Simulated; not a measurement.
CsFe2As2:

```
CELL_PARAMETERS angstrom
-1.83584 1.83584 8.00644
1.83584 -1.83584 8.00644
1.83584 1.83584 -8.00644
ATOMIC_POSITIONS crystal
Cs 0.00000 0.00000 0.00000
As 0.34437 0.34437 0.00000
As 0.65563 0.65563 0.00000
Fe 0.25000 0.75000 0.50000
Fe 0.75000 0.25000 0.50000
```

The cell is a database's computed one.

Base run:

```yaml
Program: an electronic-structure code
Functional: PBE
Potentials_or_basis: built-in PAW
Cutoff: "420 eV (not typed: the program's choice for these potentials)"
k_mesh: 10 × 10 × 10
Occupations: fermi-dirac, width 0.05 eV
Spin: no spin polarisation
```

Its results: band gap on the k mesh none (metal or under the smearing width); pressure -1.3 GPa; largest force 1.096 eV/Å.

**Question.** The run is repeated on the same cell with these changes: spin from no spin polarisation to collinear spin, ferrimagnetic start. What comes out?

**Answer.** Band gap on the k mesh none (metal or under the smearing width); pressure -0.1 GPa; net moment 2.11 μB per cell; site moments Cs -0.01; As -0.08; Fe +1.20 μB; largest force 0.502 eV/Å.

Caveats: forces of over 1 eV/Å show positions far from the minimum, so gaps and moduli don't describe the material at rest (some runs); the starting moments weren't kept (some runs).

Time and hardware: of two timed runs behind this (PBE single point; inputs of 5 atoms), the shorter needed 22 s of wall time and the longer 2.7 min, on 2 threads of Arm Neoverse V2. Launch command: `dft run input.yaml --threads 2 --pin off --max-ram 5632MiB --backend cpu --events-out ev --progress --plain --runs-dir out`. The hosts were shared with other jobs. The program was a development build.
